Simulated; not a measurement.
The system is SiO2.

```
CELL_PARAMETERS angstrom
3.97557 2.29530 2.61654
-3.97557 2.29530 2.61654
0.00000 -4.59060 2.61654
ATOMIC_POSITIONS crystal
Si 0.28433 0.50000 0.71567
Si 0.50000 0.71567 0.28433
Si 0.71567 0.28433 0.50000
O 0.33352 0.66648 0.00000
O 0.66648 0.00000 0.33352
O 0.00000 0.33352 0.66648
O 0.69051 0.50000 0.30949
O 0.50000 0.30949 0.69051
O 0.30949 0.69051 0.50000
```

The cell comes from a database or a generator and needn't be the stable form of this composition.

| Item | Value |
| --- | --- |
| Program | unnamed code |
| Task | relaxation of cell and atoms |
| Functional | BLYP |
| Potentials or basis | built-in PAW |
| Cutoff | 420 eV (not typed: the program's choice for these potentials) |
| k mesh | 5 × 5 × 5 |
| Occupations | fermi-dirac, width 0.05 eV |
| Spin | no spin polarisation |

At the start: volume 15.92 Å³/atom.

How do energy, volume and symmetry change on relaxing?

It ends after 8 steps and the volume is 16.63 Å³/atom (+4.5 %); space group R32 (No. 155, to 0.05 Å).

The path:
```csv
step,energy change (eV),largest force (eV/Å),volume (Å³)
1,0.0000,0.3935,143.26
2,-0.0466,0.2287,145.91
3,-0.0576,0.0408,148.80
4,-0.0573,0.0645,148.93
5,-0.0573,0.0010,148.96
6,-0.0834,0.0016,148.96
7,-0.0816,0.0023,149.67
8,-0.0841,0.0026,149.67
```

Final structure:
```
CELL_PARAMETERS angstrom
4.04754 2.33685 2.63732
-4.04754 2.33685 2.63732
0.00000 -4.67369 2.63732
ATOMIC_POSITIONS crystal
Si 0.28569 0.50000 0.71431
Si 0.50000 0.71431 0.28569
Si 0.71431 0.28569 0.50000
O 0.33606 0.66394 0.00000
O 0.66394 0.00000 0.33606
O 0.00000 0.33606 0.66394
O 0.68889 0.50000 0.31111
O 0.50000 0.31111 0.68889
O 0.31111 0.68889 0.50000
```

Caveat: the plane-wave basis is chosen anew once the cell has moved, so the energies of steps on either side of that aren't comparable; the pressure holds a Pulay correction of +0.6 GPa for the finite cutoff; the PAW data sets come from PBE, with cores solved anew for the run's functional, which leaves a small shift of forces and pressure.

Run time: the BLYP cell relaxation behind this (9 atoms in its input) took 23 s on 4 threads of Arm Neoverse V1, with a peak memory of 0.45 GiB. The command was `dft run input.yaml --threads 4 --pin off --max-ram 11264MiB --backend cpu --events-out ev --progress --plain --runs-dir out`. The host was shared with other jobs. The program was a development build.
